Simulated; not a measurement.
Equation of state of YSi$_{2}$Ru$_{2}$

A database entry relaxed whole under r2SCAN (I4/mmm):

```
Y Si Ru
1.0
    -2.08253    2.08253    4.77159
     2.08253   -2.08253    4.77159
     2.08253    2.08253   -4.77159
Y Si Ru
1 2 2
Direct
  0.00000 0.00000 0.00000
  0.36720 0.36720 0.00000
  0.63280 0.63280 0.00000
  0.75000 0.25000 0.50000
  0.25000 0.75000 0.50000
```

The cell was scaled uniformly, its shape held, and the atoms relaxed at each volume with plane-wave PAW DFT (r2SCAN, 500 eV, 11×11×11 Γ-centred mesh, fermi-dirac occupations of width 0.100 eV; no spin, no spin-orbit coupling). One row is withheld.

```tsv
volume (Å³/atom)	energy over the lowest (meV/atom)	pressure (GPa)
15.562	34.2	11.59
15.893	14.7	7.30
16.224	3.6	3.47
16.555	0.0	0.05
16.886	3.0	-3.00
17.217	?	?
17.549	26.3	-8.10
```

Fit the pressures of the other rows to the third-order Birch-Murnaghan form.

With f = [(V₀/V)^(2/3) − 1]/2 and P = 3B₀f(1 + 2f)^(5/2)[1 + 3(B₀′ − 4)f/2], least squares gives V₀ = 16.56 Å³ an atom, B₀ = 161 GPa and B₀′ = 4.8; the rows miss the fit by 0.01 GPa. The slope of the energies differs from these pressures by less than 0.05 GPa.

What does the withheld row hold?

The fit gives -5.69 GPa at 17.217 Å³; the run gave -5.70 GPa and 12.0 meV an atom.

Caveats: the shape of the cell was held, so B₀ is an upper bound where the axes differ in stiffness; 0 K, fixed nuclei; the symmetry was kept, and this need not be the phase that is stable at 0 K; one mesh for all volumes; pressure is positive in compression.

Time and hardware: 8 timed runs behind this (inputs of 5 atoms) took 49 to 81 s of wall time each (median 74 s), on 2 threads of Arm Neoverse V2. Launch command: `dft run input.yaml --threads 2 --pin off --max-ram 5632MiB --backend cpu --events-out ev --progress --plain --runs-dir out`. The hosts were shared, and the program was a development build.
